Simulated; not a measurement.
Sr2NCl: electron density at the nuclei under pressure

```
Sr N Cl
1.0
     1.94430    1.12254    6.96590
    -1.94430    1.12254    6.96590
     0.00000   -2.24508    6.96590
Sr N Cl
2 1 1
Direct
  0.23080 0.23080 0.23080
  0.76920 0.76920 0.76920
  0.50000 0.50000 0.50000
  0.00000 0.00000 0.00000
```

Atoms are numbered in the order listed.

Conventional cell: a = 3.889 Å, b = 3.889 Å, c = 20.898 Å, α = 90.00°, β = 90.00°, γ = 120.00°. Sr (atom 1) is surrounded by 3 N at 2.61 Å. N (atom 3) has 6 Sr at 2.61 Å as nearest neighbours. Cl (atom 4) has 6 Sr at 3.10 Å as nearest neighbours.

The cell is COD entry 1528370, as deposited and not checked against the literature; nothing was relaxed.

These are results of an electronic-structure code, DFT, PBEsol, all-electron PAW with datasets made for the crystal, scalar-relativistic, not measurements.

Sampling and basis: a Γ-centred 9×9×9 k mesh, Fermi–Dirac smearing of 0.02 eV, cutoff 260 eV (chosen by the program for this cell), no spin polarisation.

The contact density is the mean electron density over the nuclear volume; its changes follow the s electrons' response to bonding and compression. Changes below are taken from the unscaled cell, where it is 400454 e/Å³ at Sr1, 1406.54 e/Å³ at N3, 24041 e/Å³ at Cl4.

Volumes at which the program chose other datasets or cutoffs are left out.

```json
{"V/V(cell)": "0.9600", "P (GPa)": "1.2", "Δρ(0) Sr1 (e/Å³)": "0.52", "Δρ(0) N3 (e/Å³)": "?", "Δρ(0) Cl4 (e/Å³)": "-0.11", "Vzz Sr1 (10²¹ V/m²)": "3.13", "Vzz N3 (10²¹ V/m²)": "0.98", "Vzz Cl4 (10²¹ V/m²)": "1.45"}
{"V/V(cell)": "0.9800", "P (GPa)": "-0.1", "Δρ(0) Sr1 (e/Å³)": "0.25", "Δρ(0) N3 (e/Å³)": "-0.08", "Δρ(0) Cl4 (e/Å³)": "-0.05", "Vzz Sr1 (10²¹ V/m²)": "3.12", "Vzz N3 (10²¹ V/m²)": "0.95", "Vzz Cl4 (10²¹ V/m²)": "1.53"}
{"V/V(cell)": "0.9900", "P (GPa)": "-0.7", "Δρ(0) Sr1 (e/Å³)": "?", "Δρ(0) N3 (e/Å³)": "-0.04", "Δρ(0) Cl4 (e/Å³)": "-0.03", "Vzz Sr1 (10²¹ V/m²)": "3.11", "Vzz N3 (10²¹ V/m²)": "0.94", "Vzz Cl4 (10²¹ V/m²)": "1.57"}
{"V/V(cell)": "1.0000", "P (GPa)": "-1.2", "Δρ(0) Sr1 (e/Å³)": "0.00", "Δρ(0) N3 (e/Å³)": "0.00", "Δρ(0) Cl4 (e/Å³)": "0.00", "Vzz Sr1 (10²¹ V/m²)": "3.10", "Vzz N3 (10²¹ V/m²)": "0.93", "Vzz Cl4 (10²¹ V/m²)": "1.60"}
{"V/V(cell)": "1.0100", "P (GPa)": "-1.7", "Δρ(0) Sr1 (e/Å³)": "-0.12", "Δρ(0) N3 (e/Å³)": "0.04", "Δρ(0) Cl4 (e/Å³)": "0.03", "Vzz Sr1 (10²¹ V/m²)": "3.09", "Vzz N3 (10²¹ V/m²)": "0.92", "Vzz Cl4 (10²¹ V/m²)": "1.64"}
{"V/V(cell)": "1.0200", "P (GPa)": "-2.2", "Δρ(0) Sr1 (e/Å³)": "?", "Δρ(0) N3 (e/Å³)": "0.08", "Δρ(0) Cl4 (e/Å³)": "0.06", "Vzz Sr1 (10²¹ V/m²)": "3.08", "Vzz N3 (10²¹ V/m²)": "0.91", "Vzz Cl4 (10²¹ V/m²)": "1.67"}
```

(1) Fill in "Δρ(0) N3 (e/Å³)" for the row "0.9600".

(2) Fill in "Δρ(0) Sr1 (e/Å³)" for the row "0.9900".

(3) Give the missing entry: row "1.0200", column "Δρ(0) Sr1 (e/Å³)".

The datasets are made afresh for each cell, so very small changes are uncertain.

Answers

(1) -0.16.

(2) 0.12.

(3) -0.23.

Cost: 6 timed runs behind this (inputs of 4 atoms) needed 13 to 41 s of wall time each (median 21 s), on one thread of various Arm Neoverse and Intel Xeon processors. Launch command: `dft run input.yaml --threads 1 --pin off --max-ram 4096MiB --backend cpu --events-out ev --progress --plain --runs-dir out`. The hosts were shared, so the times are rough. The program was a development build.
